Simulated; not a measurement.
**ZrO2: Ga on a Zr site**

Level of theory: PBEsol, collinear spin where a state has unpaired electrons to hold, scalar-relativistic; plane waves to 420 eV (PAW set soft_2), k-mesh 2×2×2 shifted by half a step.

The relaxed host crystal (Kohn–Sham gap 3.59 eV over the whole zone):

```
Zr O
1.0
     5.12821    0.00000   -0.00738
     0.00000    5.21126    0.00000
    -0.87702    0.00000    5.22234
Zr O
4 8
Direct
  0.72281 0.95676 0.79061
  0.72281 0.54324 0.29061
  0.27719 0.45676 0.70939
  0.27719 0.04324 0.20939
  0.07003 0.16343 0.84125
  0.07003 0.33657 0.34125
  0.55139 0.25773 0.02034
  0.44861 0.75773 0.47966
  0.55139 0.24227 0.52034
  0.44861 0.74227 0.97966
  0.92997 0.66343 0.65875
  0.92997 0.83657 0.15875
```

Supercell of 24 atoms, rows of the matrix [[1,0,1],[-1,1,0],[-1,-1,0]] times the cell vectors; Ga on a Zr site at (0.723, 0.957, 0.791) in fractions of the cell above. Atoms are relaxed at the host's cell; charged cells sit in a uniform background. The cell loses 1 of its 8 Zr, so this is a heavily doped crystal.

How does the lattice relax around the defect, and where do the electrons go?

Distances from the Ga atom (Å), by shell of the perfect crystal:

```csv
shell,perfect crystal,charge 0,charge -1
2 O,2.05,1.96 (1.92 to 1.99),1.95 (1.92 to 1.97)
3 O,2.16 (2.15 to 2.17),2.06 (2.04 to 2.09),2.07 (2.03 to 2.13)
2 O,2.24 (2.23 to 2.25),2.47 (2.23 to 2.70),2.51 (2.33 to 2.68)
```

```
charge  moment of the cell (μB)  moment on Ga (μB)  gap of the cell on the mesh (eV)                                carriers
     0                     0.50               0.00                              0.00  in a band of the host or near its edge
    -1                     0.00               0.00                              3.68                       none in the bands
```

On this mesh the host's own supercell has a gap of 3.87 eV.

At charge 0 a carrier lies in a band of the host or at its edge (levels aligned by the semicore states), so it isn't shown to be bound to the defect (semilocal functionals spread carriers too far and can miss a bound one), and no level is taken from that state. At charge 0 one O atom holds 0.14 μB, more than any other, so the carrier is partly trapped there.

No formation energy is given, since the neutral cell holds a carrier in a band.

Relaxed cell at charge -1:

```
ZrO2 Ga_Zr charge -1
1.0
     4.2512    0.0000    5.2150
    -5.1282    5.2113    0.0074
    -5.1282   -5.2113    0.0074
Ga Zr O
1 7 16
Direct
  0.8086 0.0130 0.0425
  0.7866 0.5073 0.5552
  0.2942 0.5629 0.0099
  0.2835 0.0486 0.5044
  0.7097 0.9433 0.4839
  0.7126 0.4478 0.9914
  0.2046 0.4809 0.4391
  0.2184 0.9898 0.9491
  0.8539 0.9810 0.8043
  0.8496 0.4811 0.3072
  0.3468 0.8020 0.4811
  0.3561 0.3100 0.9769
  0.0291 0.3795 0.1063
  0.0271 0.8698 0.6077
  0.4444 0.8762 0.1506
  0.4681 0.3815 0.6366
  0.5245 0.6032 0.3707
  0.5412 0.1018 0.8897
  0.9597 0.1286 0.3715
  0.9676 0.6359 0.8815
  0.6584 0.7096 0.0295
  0.6508 0.1933 0.5247
  0.1474 0.5178 0.6913
  0.1572 0.0348 0.1949
```

Caveats: semilocal functionals make gaps too small, which shifts levels too; small supercell, so energies and levels can be off by tenths of an eV; only one start was made, so other minima are possible.

Cost: 6 of the runs behind this took 1.1 to 61 s of wall time each (median 13 s), on 8 threads of Intel Xeon Platinum 8581C (Emerald Rapids). Of these: PBEsol single point (24 atoms), 1.1 s; PBEsol cell relaxation (12 atoms), 13 s; PBEsol relaxation (2 runs, 24 atoms), 12 to 61 s each; PBEsol phonon run, 61 s. Launch command: `dft run input.yaml --threads 8 --pin off --max-ram 16384MiB --backend cpu --events-out ev --progress --plain --runs-dir out`. The times give a sense of scale, and aren't a controlled comparison. The machines were shared with other jobs. The program was a development build.
